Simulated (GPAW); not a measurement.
The system is MgSi.

```
Si Mg
1.0
     2.90839    0.00000    0.00000
     0.00000    2.90839    0.00000
     0.00000    0.00000    4.10343
Si Mg
1 1
Cartesian
  1.4542 1.4542 2.0517
  0.0000 0.0000 0.0000
```

The cell comes from a database or a generator and needn't be the stable form of this composition.

* Program: GPAW 26.7.0
* Task: relaxation of cell and atoms
* Functional: BLYP
* Potentials or basis: PAW data sets generated in the run's folder for this functional
* Cutoff: 800 eV
* Basis: pw
* k mesh: 9 × 9 × 7
* Occupations: fermi-dirac, width 0.05 eV
* Spin: no spin polarisation

At the start: pressure 3.2 GPa; volume 17.35 Å³/atom.

Task: How do energy, volume and symmetry change on relaxing?

Result: Over 7 steps the energy falls by 40.0 meV/atom and the volume is 18.54 Å³/atom (+6.9 %); space group P4/mmm (No. 123, to 0.05 Å).

Step by step:
| step | energy change (eV) | largest force (eV/Å) | pressure (GPa) | volume (Å³) |
| --- | --- | --- | --- | --- |
| 1 | 0.0000 | 0.0000 | 3.16 | 34.71 |
| 2 | -0.0119 | 0.0000 | 2.72 | 34.97 |
| 3 | -0.0710 | 0.0000 | -0.47 | 37.24 |
| 4 | -0.0762 | 0.0000 | -1.21 | 37.96 |
| 5 | -0.0773 | 0.0000 | -0.97 | 37.76 |
| 6 | -0.0797 | 0.0000 | -0.08 | 37.13 |
| 7 | -0.0799 | 0.0000 | 0.02 | 37.09 |

Final structure:
```
Si Mg
1.0
     3.06647    0.00000    0.00000
     0.00000    3.06647    0.00000
     0.00000    0.00000    3.94418
Si Mg
1 1
Direct
  0.50000 0.50000 0.50000
  0.00000 0.00000 0.00000
```

Caveat: the real-space grid changes only in steps as the cell moves.

Timing: the BLYP cell relaxation behind this (2 atoms in its input) took 2.5 min of wall time on one thread of Arm Neoverse V1. The host was shared, so the time is rough.
